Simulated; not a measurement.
# In₂Ag: eigenvalues along the path

```xyz
6
Lattice="-3.4345 3.4345 2.8020 3.4345 -3.4345 2.8020 3.4345 3.4345 -2.8020" Properties=species:S:1:pos:R:3 pbc="T T T"
In    4.5198    1.0853    0.0000
In    2.3492    1.0853    2.8020
In   -1.0853    2.3492    2.8020
In    1.0853    2.3492    0.0000
Ag    0.0000    0.0000    4.2030
Ag    0.0000    0.0000    1.4010
```

Atoms are numbered in the order listed.

The cell is COD entry 1509416, as deposited and not checked against the literature; nothing was relaxed. It is an old determination, and later ones may differ.

Spin–orbit coupling is left out, though it moves levels of the heavy atoms by tenths of an eV or more.

Computed with an electronic-structure code, DFT, PBE, all-electron LAPW, scalar-relativistic.

Numerical set-up: a Γ-centred 8×8×7 k mesh, Fermi–Dirac smearing of 0.03 eV, basis error target 1 meV/atom, no spin polarisation; this mesh doesn't keep the crystal's whole symmetry, which leaves small spurious terms.

Path points, in fractions of the reciprocal vectors: Γ (0.000, 0.000, 0.000), X (0.000, 0.000, 0.500), M (-0.500, 0.500, 0.500), Z (0.416, 0.416, -0.416), Z0 (-0.416, 0.584, 0.416), P (0.250, 0.250, 0.250). Levels in eV from the Fermi level; bands 28 to 72, counted from the lowest band of the run. The gap is zero.

```
# k(1/Å) point b28 b29 b30 b31 b32 b33 b34 b35 b36 b37 b38 b39 b40 b41 b42 b43 b44 b45 b46 b47 b48 b49 b50 b51 b52 b53 b54 b55 b56 b57 b58 b59 b60 b61 b62 b63 b64 b65 b66 b67 b68 b69 b70 b71 b72
0.000 Γ -14.68 -14.66 -14.64 -14.63 -14.59 -14.58 -14.58 -14.53 -14.53 -14.52 -14.50 -14.47 -14.46 -14.44 -14.43 -14.42 -14.40 -9.58 -6.31 -6.30 -6.29 -6.29 -5.43 -5.21 -4.97 -4.45 -4.45 -4.24 -2.58 -2.58 -2.19 -1.34 -0.91 -0.63 -0.62 -0.42 0.21 0.22 0.87 2.36 5.16 5.27 5.42 5.42 9.20
0.081 - -14.67 -14.66 -14.65 -14.63 -14.58 -14.58 -14.58 -14.54 -14.53 -14.52 -14.50 -14.47 -14.46 -14.44 -14.43 -14.42 -14.40 -9.55 -6.32 -6.31 -6.28 -6.28 -5.44 -5.20 -4.98 -4.46 -4.45 -4.26 -2.97 -2.55 -2.13 -1.14 -1.07 -0.74 -0.61 -0.26 0.29 0.42 1.03 2.43 4.55 4.62 6.09 6.09 9.18
0.162 - -14.67 -14.67 -14.65 -14.62 -14.59 -14.59 -14.57 -14.54 -14.53 -14.52 -14.49 -14.46 -14.46 -14.44 -14.43 -14.41 -14.40 -9.47 -6.35 -6.31 -6.28 -6.25 -5.45 -5.19 -5.00 -4.46 -4.45 -4.29 -3.60 -2.49 -2.14 -1.37 -1.00 -0.97 -0.58 0.29 0.52 0.85 1.43 2.61 3.91 3.95 6.82 6.89 9.07
0.243 - -14.67 -14.67 -14.65 -14.61 -14.59 -14.59 -14.56 -14.56 -14.54 -14.51 -14.48 -14.46 -14.46 -14.44 -14.43 -14.41 -14.40 -9.34 -6.40 -6.32 -6.27 -6.21 -5.48 -5.17 -5.03 -4.47 -4.45 -4.34 -4.20 -2.43 -2.18 -1.61 -1.29 -0.92 -0.53 0.74 1.14 1.30 1.93 2.92 3.39 3.42 7.44 7.55 8.78
0.323 - -14.67 -14.66 -14.66 -14.60 -14.60 -14.58 -14.56 -14.56 -14.55 -14.50 -14.47 -14.47 -14.47 -14.45 -14.42 -14.40 -14.39 -9.14 -6.51 -6.35 -6.27 -6.15 -5.51 -5.14 -5.07 -4.69 -4.47 -4.45 -4.39 -2.48 -2.22 -1.65 -1.55 -0.89 -0.49 1.01 1.57 1.91 2.51 3.10 3.24 3.34 7.50 7.72 8.25
0.404 - -14.68 -14.67 -14.65 -14.61 -14.60 -14.57 -14.56 -14.56 -14.55 -14.50 -14.48 -14.47 -14.47 -14.45 -14.41 -14.40 -14.38 -8.90 -6.74 -6.37 -6.27 -6.09 -5.54 -5.12 -5.11 -5.02 -4.48 -4.46 -4.42 -2.64 -2.27 -1.77 -1.49 -0.86 -0.46 1.13 1.43 2.43 3.14 3.32 3.71 3.87 6.79 7.43 7.55
0.485 - -14.69 -14.67 -14.65 -14.62 -14.59 -14.58 -14.56 -14.55 -14.54 -14.49 -14.49 -14.47 -14.47 -14.46 -14.40 -14.39 -14.38 -8.61 -7.08 -6.39 -6.27 -6.03 -5.56 -5.19 -5.16 -5.08 -4.49 -4.47 -4.44 -2.81 -2.31 -1.93 -1.24 -0.83 -0.43 1.05 1.05 2.90 3.81 3.86 4.48 4.62 5.98 6.80 6.82
0.566 - -14.67 -14.67 -14.65 -14.64 -14.59 -14.58 -14.56 -14.53 -14.52 -14.50 -14.49 -14.48 -14.47 -14.46 -14.40 -14.39 -14.37 -8.27 -7.48 -6.40 -6.27 -5.99 -5.58 -5.26 -5.19 -5.06 -4.49 -4.48 -4.44 -2.92 -2.33 -2.03 -1.00 -0.80 -0.41 0.70 0.93 3.45 4.51 4.52 5.17 5.21 5.64 6.02 6.12
0.647 X -14.67 -14.65 -14.65 -14.65 -14.58 -14.58 -14.56 -14.52 -14.51 -14.51 -14.50 -14.48 -14.48 -14.46 -14.40 -14.38 -14.37 -7.89 -7.88 -6.40 -6.27 -5.98 -5.59 -5.28 -5.20 -5.05 -4.50 -4.49 -4.44 -2.96 -2.34 -2.07 -0.88 -0.79 -0.41 0.55 0.89 3.82 4.77 4.98 5.24 5.28 5.63 5.72 6.26
0.728 - -14.68 -14.65 -14.65 -14.64 -14.59 -14.58 -14.56 -14.52 -14.52 -14.50 -14.49 -14.48 -14.48 -14.46 -14.39 -14.38 -14.37 -7.87 -7.85 -6.39 -6.27 -5.98 -5.59 -5.27 -5.20 -5.05 -4.53 -4.50 -4.44 -3.13 -2.26 -2.07 -1.22 -0.94 -0.32 0.87 1.25 3.69 4.72 4.98 5.17 5.20 5.72 6.01 6.32
0.809 - -14.70 -14.65 -14.65 -14.62 -14.60 -14.58 -14.56 -14.54 -14.53 -14.50 -14.49 -14.47 -14.46 -14.46 -14.39 -14.38 -14.37 -7.80 -7.76 -6.35 -6.27 -5.98 -5.62 -5.27 -5.20 -5.04 -4.63 -4.49 -4.45 -3.43 -2.37 -2.08 -1.87 -0.93 -0.05 1.53 1.98 3.44 4.62 4.63 5.03 5.58 5.91 6.39 6.49
0.889 - -14.70 -14.65 -14.65 -14.61 -14.61 -14.58 -14.57 -14.55 -14.54 -14.51 -14.49 -14.47 -14.45 -14.44 -14.39 -14.38 -14.37 -7.70 -7.62 -6.30 -6.28 -5.98 -5.66 -5.26 -5.21 -5.02 -4.78 -4.49 -4.45 -3.74 -2.75 -2.57 -2.10 -0.57 0.36 2.17 2.75 3.32 4.28 4.62 4.85 6.07 6.12 6.54 7.01
0.970 - -14.68 -14.65 -14.65 -14.62 -14.60 -14.59 -14.57 -14.57 -14.54 -14.51 -14.48 -14.47 -14.45 -14.42 -14.38 -14.38 -14.37 -7.56 -7.42 -6.28 -6.23 -5.98 -5.73 -5.25 -5.21 -5.00 -4.93 -4.49 -4.46 -4.02 -3.24 -3.19 -2.11 -0.04 0.87 2.41 3.34 3.70 4.00 4.68 4.84 6.26 6.38 6.82 6.84
1.051 - -14.66 -14.65 -14.64 -14.63 -14.60 -14.59 -14.58 -14.58 -14.54 -14.52 -14.48 -14.48 -14.44 -14.40 -14.38 -14.38 -14.38 -7.38 -7.18 -6.28 -6.16 -5.97 -5.84 -5.25 -5.22 -5.07 -4.98 -4.49 -4.47 -4.27 -3.86 -3.57 -2.12 0.56 1.47 2.32 3.58 3.77 4.47 4.51 5.43 5.66 6.37 6.72 7.17
1.132 - -14.65 -14.64 -14.64 -14.63 -14.60 -14.59 -14.59 -14.59 -14.54 -14.53 -14.48 -14.47 -14.44 -14.38 -14.38 -14.38 -14.38 -7.18 -6.92 -6.28 -6.12 -5.97 -5.95 -5.25 -5.23 -5.17 -4.96 -4.49 -4.48 -4.46 -4.40 -3.86 -2.13 1.20 2.12 2.22 3.60 3.62 4.31 4.78 5.35 6.00 6.07 6.54 7.59
1.213 - -14.65 -14.64 -14.64 -14.61 -14.61 -14.60 -14.59 -14.59 -14.54 -14.54 -14.48 -14.47 -14.44 -14.38 -14.38 -14.37 -14.37 -7.00 -6.68 -6.28 -6.20 -5.97 -5.97 -5.26 -5.25 -5.21 -4.95 -4.80 -4.59 -4.49 -4.48 -4.03 -2.13 1.72 2.25 2.80 3.50 3.62 3.98 4.03 5.48 6.05 6.31 6.91 8.07
1.294 M -14.65 -14.64 -14.64 -14.61 -14.61 -14.60 -14.59 -14.59 -14.55 -14.54 -14.48 -14.47 -14.44 -14.38 -14.38 -14.37 -14.37 -6.90 -6.57 -6.28 -6.27 -5.96 -5.96 -5.28 -5.27 -5.21 -4.95 -4.95 -4.64 -4.49 -4.49 -4.08 -2.14 1.87 2.45 3.44 3.46 3.46 3.62 3.62 5.29 6.35 6.36 7.07 8.22
1.408 - -14.65 -14.65 -14.64 -14.62 -14.61 -14.60 -14.59 -14.59 -14.55 -14.54 -14.48 -14.47 -14.44 -14.38 -14.38 -14.37 -14.37 -7.15 -6.63 -6.28 -6.19 -5.99 -5.97 -5.24 -5.22 -5.21 -4.95 -4.71 -4.55 -4.49 -4.48 -3.94 -2.13 1.70 1.96 2.61 3.26 3.89 4.15 4.35 5.62 5.87 6.15 6.76 7.75
1.522 - -14.66 -14.64 -14.63 -14.63 -14.62 -14.60 -14.58 -14.58 -14.55 -14.51 -14.50 -14.46 -14.44 -14.40 -14.39 -14.37 -14.37 -7.69 -6.57 -6.29 -6.13 -6.07 -5.97 -5.19 -5.12 -5.06 -4.98 -4.48 -4.48 -4.47 -4.30 -3.33 -2.11 1.20 1.36 1.84 2.88 4.52 4.73 5.12 5.30 5.45 5.99 6.36 6.90
1.637 - -14.67 -14.64 -14.63 -14.63 -14.61 -14.59 -14.58 -14.58 -14.54 -14.51 -14.49 -14.45 -14.45 -14.42 -14.39 -14.38 -14.38 -8.24 -6.47 -6.30 -6.14 -6.12 -5.91 -5.16 -5.04 -4.92 -4.79 -4.48 -4.47 -4.36 -3.93 -2.37 -2.05 0.47 1.01 1.15 2.51 3.65 4.34 4.78 5.25 6.01 6.08 6.28 6.53
1.751 - -14.69 -14.64 -14.63 -14.62 -14.59 -14.59 -14.59 -14.57 -14.53 -14.52 -14.47 -14.46 -14.45 -14.45 -14.41 -14.38 -14.38 -8.71 -6.39 -6.32 -6.19 -6.16 -5.76 -5.11 -5.08 -4.72 -4.47 -4.46 -4.44 -4.21 -3.48 -1.92 -1.29 -0.17 0.55 0.70 2.19 2.52 3.26 3.69 4.90 5.58 6.10 6.84 7.27
1.865 - -14.70 -14.64 -14.63 -14.61 -14.60 -14.60 -14.57 -14.56 -14.54 -14.49 -14.48 -14.47 -14.45 -14.44 -14.42 -14.39 -14.39 -9.09 -6.35 -6.33 -6.23 -6.21 -5.60 -5.13 -5.07 -4.53 -4.46 -4.45 -4.00 -3.94 -2.95 -1.68 -0.69 -0.33 0.06 0.38 1.46 1.91 2.53 2.60 3.83 5.48 5.84 7.65 8.19
1.980 - -14.68 -14.64 -14.64 -14.62 -14.60 -14.60 -14.56 -14.55 -14.54 -14.51 -14.48 -14.48 -14.45 -14.44 -14.43 -14.40 -14.40 -9.36 -6.33 -6.33 -6.25 -6.25 -5.49 -5.17 -5.02 -4.46 -4.46 -4.36 -3.50 -3.48 -2.42 -1.31 -1.06 -0.31 -0.19 0.17 0.54 1.58 1.59 2.77 2.98 5.34 5.62 7.96 8.87
2.094 - -14.66 -14.65 -14.65 -14.63 -14.59 -14.58 -14.57 -14.54 -14.53 -14.53 -14.49 -14.47 -14.46 -14.44 -14.43 -14.42 -14.40 -9.53 -6.32 -6.31 -6.28 -6.27 -5.44 -5.20 -4.98 -4.46 -4.45 -4.27 -2.94 -2.94 -2.10 -1.12 -0.90 -0.88 -0.54 -0.15 0.22 0.69 1.15 2.50 3.88 5.25 5.47 6.83 9.15
2.208 Γ -14.68 -14.66 -14.64 -14.63 -14.59 -14.58 -14.58 -14.53 -14.53 -14.52 -14.50 -14.47 -14.46 -14.44 -14.43 -14.42 -14.40 -9.58 -6.31 -6.30 -6.29 -6.29 -5.43 -5.21 -4.97 -4.45 -4.45 -4.24 -2.58 -2.58 -2.19 -1.34 -0.91 -0.63 -0.62 -0.42 0.21 0.22 0.87 2.36 5.16 5.27 5.42 5.42 9.20
2.325 - -14.68 -14.67 -14.66 -14.63 -14.59 -14.58 -14.55 -14.54 -14.54 -14.54 -14.49 -14.47 -14.46 -14.43 -14.42 -14.42 -14.41 -9.52 -6.28 -6.28 -6.27 -6.26 -5.42 -5.24 -4.98 -4.53 -4.53 -4.29 -2.50 -2.50 -2.30 -1.29 -1.27 -1.21 -1.20 -0.64 0.93 0.94 1.35 2.81 5.20 5.30 5.48 5.48 8.56
2.442 - -14.69 -14.69 -14.67 -14.63 -14.57 -14.57 -14.56 -14.55 -14.55 -14.50 -14.47 -14.47 -14.46 -14.44 -14.43 -14.41 -14.40 -9.35 -6.24 -6.24 -6.20 -6.11 -5.39 -5.34 -5.00 -4.72 -4.71 -4.43 -2.63 -2.47 -2.47 -2.01 -1.74 -1.73 -1.14 -0.83 2.04 2.04 2.31 3.84 5.32 5.40 5.64 5.64 7.18
2.558 - -14.68 -14.68 -14.68 -14.63 -14.60 -14.59 -14.58 -14.54 -14.53 -14.48 -14.47 -14.46 -14.46 -14.46 -14.43 -14.40 -14.39 -9.07 -6.19 -6.19 -6.10 -5.87 -5.49 -5.34 -5.02 -4.95 -4.95 -4.65 -3.03 -2.94 -2.94 -2.79 -1.54 -1.54 -0.89 -0.81 3.24 3.25 3.43 5.10 5.48 5.56 5.64 5.91 5.91
2.675 - -14.68 -14.68 -14.64 -14.62 -14.62 -14.61 -14.60 -14.53 -14.52 -14.52 -14.46 -14.46 -14.45 -14.44 -14.43 -14.38 -14.38 -8.67 -6.15 -6.15 -6.04 -5.64 -5.57 -5.29 -5.20 -5.20 -5.05 -4.97 -3.48 -3.48 -3.48 -3.39 -1.04 -1.04 -0.64 -0.55 4.01 4.46 4.47 4.60 5.78 5.80 6.28 6.29 6.49
2.792 - -14.67 -14.67 -14.64 -14.63 -14.61 -14.60 -14.59 -14.58 -14.52 -14.52 -14.47 -14.45 -14.45 -14.44 -14.41 -14.38 -14.37 -8.17 -6.16 -6.12 -6.12 -5.63 -5.43 -5.43 -5.35 -5.24 -5.23 -5.07 -4.02 -3.91 -3.91 -3.66 -0.43 -0.43 -0.36 -0.12 2.50 5.54 5.55 5.62 6.04 6.15 6.76 6.76 7.95
2.909 - -14.67 -14.66 -14.64 -14.64 -14.63 -14.62 -14.58 -14.54 -14.53 -14.53 -14.49 -14.46 -14.43 -14.42 -14.41 -14.37 -14.36 -7.57 -6.40 -6.13 -6.13 -5.76 -5.63 -5.63 -5.51 -5.23 -5.05 -4.89 -4.40 -4.21 -4.20 -3.85 0.04 0.28 0.28 0.37 1.11 5.93 6.19 6.19 6.33 6.56 7.07 7.08 8.22
3.025 - -14.69 -14.66 -14.66 -14.62 -14.62 -14.62 -14.56 -14.55 -14.55 -14.50 -14.50 -14.46 -14.42 -14.41 -14.40 -14.37 -14.36 -6.88 -6.62 -6.18 -6.17 -6.13 -5.78 -5.78 -5.38 -5.24 -5.01 -4.67 -4.62 -4.37 -4.37 -3.97 -0.27 0.54 1.07 1.08 1.09 5.32 6.22 6.22 6.59 6.60 6.63 6.85 7.87
3.142 Z -14.68 -14.66 -14.65 -14.61 -14.61 -14.61 -14.58 -14.57 -14.55 -14.53 -14.48 -14.46 -14.44 -14.40 -14.39 -14.37 -14.36 -6.79 -6.40 -6.23 -6.22 -6.14 -5.89 -5.89 -5.28 -5.26 -4.97 -4.84 -4.48 -4.45 -4.45 -4.04 -1.33 1.14 1.75 1.96 1.96 4.41 5.28 5.28 6.23 6.43 6.43 6.88 7.84
3.290 - -14.70 -14.66 -14.66 -14.62 -14.62 -14.61 -14.57 -14.57 -14.56 -14.50 -14.49 -14.46 -14.43 -14.41 -14.40 -14.37 -14.36 -6.89 -6.70 -6.30 -6.18 -6.03 -5.82 -5.79 -5.34 -5.21 -5.01 -4.76 -4.56 -4.37 -4.25 -3.74 -0.46 0.18 0.38 1.81 2.17 4.83 5.70 5.77 6.18 6.34 6.60 6.90 7.91
3.437 - -14.70 -14.66 -14.64 -14.62 -14.62 -14.60 -14.58 -14.57 -14.55 -14.51 -14.47 -14.46 -14.43 -14.43 -14.41 -14.37 -14.36 -7.19 -7.13 -6.13 -6.05 -5.85 -5.72 -5.64 -5.37 -5.18 -5.07 -4.89 -4.74 -4.13 -4.00 -2.76 -0.95 -0.93 0.62 2.15 2.64 4.07 5.04 5.29 5.87 6.13 6.69 6.74 7.23
3.585 - -14.71 -14.65 -14.63 -14.62 -14.61 -14.60 -14.58 -14.56 -14.54 -14.53 -14.48 -14.45 -14.43 -14.43 -14.42 -14.37 -14.36 -7.42 -7.39 -6.06 -5.93 -5.63 -5.53 -5.47 -5.33 -5.23 -5.15 -5.07 -4.99 -3.68 -3.65 -2.19 -2.08 -1.12 1.70 2.28 2.65 3.38 4.52 4.60 5.61 5.82 6.23 6.54 6.71
3.732 - -14.71 -14.64 -14.63 -14.63 -14.62 -14.60 -14.60 -14.55 -14.54 -14.51 -14.51 -14.44 -14.44 -14.43 -14.43 -14.37 -14.36 -7.49 -7.49 -5.99 -5.98 -5.37 -5.37 -5.28 -5.28 -5.27 -5.27 -5.24 -5.24 -3.20 -3.20 -2.79 -2.79 0.36 0.36 2.94 2.94 3.77 3.77 4.51 4.52 6.10 6.10 6.53 6.54
3.880 - -14.71 -14.65 -14.63 -14.62 -14.61 -14.60 -14.58 -14.56 -14.54 -14.53 -14.48 -14.45 -14.43 -14.43 -14.42 -14.37 -14.36 -7.42 -7.39 -6.06 -5.93 -5.63 -5.53 -5.47 -5.33 -5.23 -5.15 -5.07 -4.99 -3.68 -3.65 -2.19 -2.08 -1.12 1.70 2.28 2.65 3.38 4.52 4.60 5.61 5.82 6.23 6.54 6.71
4.027 - -14.70 -14.66 -14.64 -14.62 -14.62 -14.60 -14.58 -14.57 -14.55 -14.51 -14.47 -14.46 -14.43 -14.43 -14.41 -14.37 -14.36 -7.19 -7.13 -6.13 -6.05 -5.85 -5.72 -5.64 -5.37 -5.18 -5.07 -4.89 -4.74 -4.13 -4.00 -2.76 -0.95 -0.93 0.62 2.15 2.64 4.07 5.04 5.29 5.87 6.13 6.69 6.74 7.23
4.175 - -14.70 -14.66 -14.66 -14.62 -14.62 -14.61 -14.57 -14.57 -14.56 -14.50 -14.49 -14.46 -14.43 -14.41 -14.40 -14.37 -14.36 -6.89 -6.70 -6.30 -6.18 -6.03 -5.82 -5.79 -5.34 -5.21 -5.01 -4.76 -4.56 -4.37 -4.25 -3.74 -0.46 0.18 0.38 1.81 2.17 4.83 5.70 5.77 6.18 6.34 6.60 6.90 7.91
4.323 Z0 -14.68 -14.66 -14.65 -14.61 -14.61 -14.61 -14.58 -14.57 -14.55 -14.53 -14.48 -14.46 -14.44 -14.40 -14.39 -14.37 -14.36 -6.79 -6.40 -6.23 -6.22 -6.14 -5.89 -5.89 -5.28 -5.26 -4.97 -4.84 -4.48 -4.45 -4.45 -4.04 -1.33 1.14 1.75 1.96 1.96 4.41 5.28 5.28 6.23 6.43 6.43 6.88 7.84
4.346 - -14.67 -14.66 -14.65 -14.61 -14.61 -14.61 -14.58 -14.58 -14.55 -14.53 -14.48 -14.45 -14.45 -14.40 -14.39 -14.37 -14.36 -6.82 -6.44 -6.24 -6.23 -6.00 -5.91 -5.91 -5.26 -5.26 -4.97 -4.87 -4.47 -4.46 -4.46 -4.05 -1.50 1.26 1.88 2.14 2.14 4.23 5.06 5.06 6.05 6.41 6.42 6.92 7.91
4.369 - -14.67 -14.65 -14.65 -14.61 -14.61 -14.60 -14.59 -14.58 -14.55 -14.53 -14.48 -14.45 -14.45 -14.39 -14.38 -14.37 -14.36 -6.84 -6.47 -6.25 -6.24 -5.92 -5.92 -5.85 -5.26 -5.25 -4.96 -4.89 -4.48 -4.47 -4.47 -4.06 -1.66 1.38 2.01 2.33 2.33 4.06 4.84 4.84 5.88 6.40 6.40 6.96 7.98
4.393 - -14.66 -14.65 -14.65 -14.61 -14.60 -14.60 -14.59 -14.59 -14.55 -14.54 -14.48 -14.46 -14.45 -14.39 -14.38 -14.37 -14.36 -6.86 -6.50 -6.26 -6.25 -5.93 -5.93 -5.72 -5.27 -5.24 -4.96 -4.91 -4.50 -4.48 -4.47 -4.07 -1.80 1.50 2.12 2.53 2.53 3.90 4.62 4.62 5.72 6.38 6.39 6.99 8.04
4.416 - -14.66 -14.65 -14.64 -14.61 -14.60 -14.60 -14.59 -14.59 -14.54 -14.54 -14.48 -14.46 -14.44 -14.39 -14.38 -14.37 -14.36 -6.88 -6.52 -6.26 -6.26 -5.94 -5.94 -5.59 -5.27 -5.23 -4.95 -4.92 -4.52 -4.48 -4.48 -4.07 -1.92 1.62 2.23 2.72 2.72 3.75 4.40 4.40 5.58 6.37 6.38 7.02 8.10
4.440 - -14.65 -14.65 -14.64 -14.61 -14.60 -14.60 -14.60 -14.59 -14.54 -14.54 -14.48 -14.47 -14.44 -14.39 -14.38 -14.38 -14.36 -6.89 -6.54 -6.27 -6.26 -5.95 -5.95 -5.47 -5.27 -5.22 -4.95 -4.93 -4.56 -4.48 -4.48 -4.08 -2.01 1.72 2.32 2.92 2.92 3.63 4.19 4.19 5.46 6.36 6.37 7.04 8.15
4.463 - -14.65 -14.64 -14.64 -14.61 -14.60 -14.60 -14.59 -14.59 -14.55 -14.54 -14.48 -14.47 -14.44 -14.38 -14.38 -14.37 -14.37 -6.90 -6.56 -6.27 -6.27 -5.96 -5.96 -5.37 -5.27 -5.22 -4.95 -4.94 -4.59 -4.49 -4.48 -4.08 -2.08 1.80 2.39 3.12 3.12 3.53 3.97 3.97 5.37 6.36 6.36 7.06 8.19
4.487 - -14.65 -14.64 -14.64 -14.61 -14.61 -14.60 -14.59 -14.59 -14.55 -14.54 -14.48 -14.47 -14.44 -14.38 -14.38 -14.37 -14.37 -6.90 -6.57 -6.28 -6.27 -5.96 -5.96 -5.31 -5.27 -5.21 -4.95 -4.95 -4.62 -4.49 -4.49 -4.08 -2.12 1.85 2.43 3.32 3.32 3.46 3.77 3.77 5.31 6.35 6.36 7.07 8.21
4.510 M -14.65 -14.64 -14.64 -14.61 -14.61 -14.60 -14.59 -14.59 -14.55 -14.54 -14.48 -14.47 -14.44 -14.38 -14.38 -14.37 -14.37 -6.90 -6.57 -6.28 -6.27 -5.96 -5.96 -5.28 -5.27 -5.21 -4.95 -4.95 -4.64 -4.49 -4.49 -4.08 -2.14 1.87 2.45 3.44 3.46 3.46 3.62 3.62 5.29 6.35 6.36 7.07 8.22
5.157 X -14.67 -14.65 -14.65 -14.65 -14.58 -14.58 -14.56 -14.52 -14.51 -14.51 -14.50 -14.48 -14.48 -14.46 -14.40 -14.38 -14.37 -7.89 -7.88 -6.40 -6.27 -5.98 -5.59 -5.28 -5.20 -5.05 -4.50 -4.49 -4.44 -2.96 -2.34 -2.07 -0.88 -0.79 -0.41 0.55 0.89 3.82 4.77 4.98 5.24 5.28 5.63 5.72 6.26
5.227 - -14.67 -14.67 -14.65 -14.64 -14.58 -14.58 -14.56 -14.53 -14.51 -14.50 -14.49 -14.48 -14.48 -14.46 -14.39 -14.38 -14.37 -7.87 -7.86 -6.40 -6.25 -5.97 -5.58 -5.27 -5.22 -5.05 -4.50 -4.50 -4.47 -3.08 -2.72 -1.72 -0.84 -0.69 -0.28 0.59 0.89 3.61 4.46 4.78 5.02 5.50 5.57 6.32 6.35
5.297 - -14.68 -14.67 -14.65 -14.63 -14.58 -14.58 -14.58 -14.54 -14.50 -14.50 -14.49 -14.49 -14.47 -14.45 -14.39 -14.38 -14.37 -7.83 -7.79 -6.41 -6.20 -5.94 -5.58 -5.26 -5.26 -5.07 -4.56 -4.53 -4.53 -3.37 -3.19 -1.37 -0.72 -0.36 -0.01 0.77 0.90 3.19 4.04 4.38 4.39 5.96 6.07 6.38 7.04
5.367 - -14.69 -14.68 -14.64 -14.62 -14.60 -14.59 -14.59 -14.53 -14.50 -14.50 -14.49 -14.48 -14.46 -14.45 -14.39 -14.39 -14.37 -7.75 -7.68 -6.44 -6.12 -5.88 -5.57 -5.34 -5.25 -5.08 -4.64 -4.63 -4.57 -3.73 -3.62 -1.11 -0.53 0.16 0.23 0.92 1.16 2.74 3.64 3.79 3.98 6.42 6.45 6.57 7.66
5.437 - -14.69 -14.68 -14.63 -14.62 -14.61 -14.60 -14.59 -14.52 -14.52 -14.49 -14.49 -14.46 -14.45 -14.45 -14.40 -14.39 -14.37 -7.64 -7.53 -6.49 -6.01 -5.81 -5.62 -5.41 -5.23 -5.10 -4.77 -4.72 -4.62 -4.10 -3.99 -0.88 -0.27 0.39 0.73 0.95 1.72 2.35 3.22 3.29 3.64 6.58 6.67 6.92 7.92
5.507 - -14.70 -14.69 -14.64 -14.63 -14.62 -14.60 -14.59 -14.53 -14.51 -14.50 -14.49 -14.45 -14.45 -14.45 -14.40 -14.39 -14.37 -7.50 -7.34 -6.56 -5.86 -5.78 -5.72 -5.42 -5.22 -5.10 -4.91 -4.81 -4.66 -4.43 -4.29 -0.63 0.03 0.52 0.96 1.09 2.25 2.35 2.67 3.01 3.39 6.46 6.73 6.90 8.06
5.577 - -14.69 -14.69 -14.65 -14.65 -14.61 -14.61 -14.57 -14.55 -14.51 -14.49 -14.48 -14.46 -14.45 -14.44 -14.41 -14.38 -14.37 -7.34 -7.12 -6.68 -6.02 -5.69 -5.61 -5.40 -5.24 -5.08 -5.06 -4.90 -4.72 -4.70 -4.50 -0.36 0.38 0.65 0.96 0.96 2.15 2.72 2.76 2.81 3.49 5.84 6.42 6.91 7.84
5.647 - -14.69 -14.69 -14.67 -14.65 -14.63 -14.60 -14.57 -14.55 -14.52 -14.48 -14.48 -14.46 -14.46 -14.43 -14.42 -14.37 -14.37 -7.17 -6.87 -6.83 -6.30 -5.50 -5.49 -5.36 -5.28 -5.21 -5.06 -5.04 -4.90 -4.72 -4.64 -0.05 0.63 0.76 0.77 0.93 1.66 2.70 2.74 3.45 4.13 5.07 5.70 7.12 7.60
5.717 P -14.69 -14.69 -14.69 -14.64 -14.64 -14.58 -14.58 -14.54 -14.53 -14.47 -14.47 -14.46 -14.46 -14.43 -14.42 -14.38 -14.37 -7.00 -6.99 -6.59 -6.58 -5.36 -5.35 -5.32 -5.32 -5.28 -5.28 -4.98 -4.98 -4.70 -4.70 0.28 0.29 0.86 0.86 1.20 1.20 2.68 2.68 4.25 4.25 4.91 4.91 7.35 7.35
```

Run time: the run behind this (6 atoms in its input) took 3.2 min (wall time) on 2 threads (processor not recorded). The program was a development build.
